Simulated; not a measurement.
# Mg2Ge (Fm-3m) as a strained film

```
Mg Ge
1.0
     3.18348    3.18348    0.00000
    -3.18348    3.18348    0.00000
     0.00000    3.18348    3.18348
Mg Ge
2 1
Direct
  0.25000 0.75000 0.50000
  0.75000 0.25000 0.50000
  0.00000 0.00000 0.00000
```

This cell was relaxed by PAW under r²SCAN. A film on a (001) substrate is mimicked by stretching x and y by ε∥; the length along z and the atoms then relax by PAW (default files of the program, cutoff 500 eV, stress met within about 0.05 GPa). Stress and levels come from r²SCAN, PAW on the program's default frozen-core files (fitted under PBE), scalar-relativistic; k mesh 6×6×6, fixed occupations, cutoff 500 eV. Conduction levels are in eV over the valence top, at fixed fractional wave vectors.

```tsv
ε∥ (%)	ε⊥ (%)	σ∥ (GPa, tension positive)	X ⊥ z	X ∥ z	L (oblique)	Γ	2nd valence level at Γ	3rd
-2.0	0.709	-2.95	0.320	0.446	1.631	1.817	0.000	-0.136
-1.0	0.332	-1.41	0.378	0.440	1.606	1.746	0.000	-0.065
-0.5	0.150	-0.68	0.406	0.436	1.586	1.708	0.000	-0.031
0.0	0.000	0.03	0.433	0.433	1.559	1.667	0.000	0.000
0.5	-0.201	0.71	0.428	0.397	1.499	1.597	-0.033	-0.033
1.0	?	?	?	?	?	?	?	?
2.0	-0.693	2.60	0.418	0.299	1.305	1.384	-0.120	-0.120
```

The last two columns are counted from the highest valence level at Γ.

Task: How does the film contract along z, and how stiff is it in the plane?

Result: Quadratic fits through the 6 rows shown have slopes dε⊥/dε∥ = -0.350 and dσ∥/dε∥ = 138.8 GPa at zero strain. Elasticity asks −2C12/C11 = -0.349 and C11 + C12 − 2C12²/C11 = 138.4 GPa, from PAW constants C11 = 124.3, C12 = 21.7 GPa. At the level of the σ∥ column the films keep up to 0.03 GPa along z against the unstrained cell; this and the cubic term, which a quadratic fit over ±2 % leaves out, limit the agreement.

Task: Which shear deformation potential b does the valence splitting give?

Result: Without spin-orbit coupling the single level moves against the pair by 3b(ε⊥ − ε∥): -0.0311 eV at ε⊥ − ε∥ = 0.00650 and 0.0326 eV at -0.00701, so b = -1.57 eV.

Task: And the uniaxial potential of the lowest valleys?

Result: The valley along z moves against those in the plane by Ξu(ε⊥ − ε∥): from 0.0297 to -0.0316 eV between the two smallest strains, so Ξu = 4.54 eV.

Task: Fill the row at ε∥ = 1.0 %.

Result: The fits give ε⊥ = -0.362 % and σ∥ = 1.37 GPa. Computed: ε⊥ (%) = -0.369, σ∥ (GPa, tension positive) = 1.36, X ⊥ z = 0.425, X ∥ z = 0.363, L (oblique) = 1.436, Γ = 1.526, 2nd valence level at Γ = -0.063, 3rd = -0.063. The levels have a kink at zero strain, where another valence state takes the top, so one parabola doesn't fit them.

Task: How fast does the least gap among these points move on each side of zero strain?

Result: dE_g/dε∥ is 54 meV per % on the compressed side and -73 on the stretched side, so the gap falls either way. The lowest conduction level lies at X ⊥ z under the strongest compression and at X ∥ z under the strongest tension.

Keep in mind: frozen-core PAW files fitted under PBE, their cores solved anew for the functional of the run; no spin-orbit coupling on heavy atoms; semilocal gaps are low, and the spacing of valleys can be off by tenths of an eV; levels are read at fixed fractional k, so an edge that moves off these points is missed; with spin-orbit coupling the valence top splits by 2|b| and not 3|b| times the shear while that is small against the spin-orbit gap, so the gap's slopes differ from these.

Cost: 15 timed runs behind this (inputs of 3 atoms) needed 3.9 to 50 s of wall time each (median 13 s), on one thread of Intel Xeon 6975P-C (Granite Rapids) or Intel Xeon Platinum 8488C (Sapphire Rapids). For example: r2SCAN relaxation (7 runs), 13 to 16 s each; r2SCAN elastic-constant run, 50 s. Launch command: `dft run input.yaml --threads 1 --pin off --max-ram 3072MiB --backend cpu --events-out ev --progress --plain --runs-dir out`. This isn't a like-for-like benchmark. The hosts were shared, so the times are rough. The program was a development build.
